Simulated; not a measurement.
Runs of the program on PdPt. Symmetry: R-3m, No. 166, trigonal system. The conventional cell has a = 2.767 Å, b = 2.767 Å, c = 13.681 Å, α = 90.00°, β = 90.00°, γ = 120.00°. Around Pt (site symmetry -3m) lie 6 Pt at 2.77 Å and 6 Pd at 2.78 Å. Around Pd (site symmetry -3m) lie 6 Pd at 2.77 Å and 6 Pt at 2.78 Å. The cell comes from a database or a generator and needn't be the stable form of this composition.

```csv
task,level,potentials or basis,spin,k mesh,cutoff (eV),basis error allowed,pressure (GPa),V0 of scaled cells (Å³/atom),B0 (GPa)
band structure,PBEsol,"all-electron LAPW, relativistic spinors","SOC, no magnetisation",8 × 8 × 8,272,0.001 eV/atom,-5.2,-,-
equation of state,PBEsol,"all-electron LAPW, scalar-relativistic",off,11 × 11 × 11,-,0.001 eV/atom,-,14.74,248
band structure,PBEsol,"all-electron LAPW, scalar-relativistic",off,8 × 8 × 8,272,0.001 eV/atom,(b),-,-
equation of state,r2SCAN,"all-electron LAPW, scalar-relativistic",off,11 × 11 × 11,-,0.001 eV/atom,-,15.06,(a)
band structure,PBEsol,"all-electron LAPW, scalar-relativistic",off,11 × 11 × 11,272,0.001 eV/atom,-5.8,-,-
band structure,LDA,"all-electron LAPW, scalar-relativistic",off,11 × 11 × 11,272,0.001 eV/atom,-11.3,-,-
band structure,r2SCAN,"all-electron LAPW, scalar-relativistic",off,11 × 11 × 11,272,0.001 eV/atom,-0.8,-,-
equation of state,LDA,"all-electron LAPW, scalar-relativistic",off,11 × 11 × 11,-,0.001 eV/atom,-,14.42,(c)
equation of state,PBEsol,"all-electron LAPW, scalar-relativistic",off,11 × 11 × 11,-,0.0005 eV/atom,-,14.74,248
```

Alike in all rows: cell as given; smearing fermi-dirac 0.05 eV.

Question: Fill in the values left out.

Answer: (a) 229; (b) -5.4; (c) 271.

Caveats: the cell was scaled at fixed shape and fractional positions, which overstates the stiffness of a crystal with free parameters, most of all of layers and chains (some runs); the k mesh is thin for a metal, which can move the energy by tens of meV per atom (some runs).

Not every run made on this cell is shown here.

Wall times with 2 atoms in the input: LDA band structure, 76 s; PBEsol band structure (2 runs), 79 to 80 s each; r2SCAN band structure, 93 s; PBEsol band structure with spin-orbit coupling, 10 min; PBEsol equation of state (2 runs), 10 to 12 min each; LDA equation of state, 12 min; r2SCAN equation of state, 13 min. They ran on one thread of various AMD EPYC, Arm Neoverse and Intel Xeon processors. The times give a sense of scale, and aren't a controlled comparison. The hosts were shared with other jobs. The program was a development build.
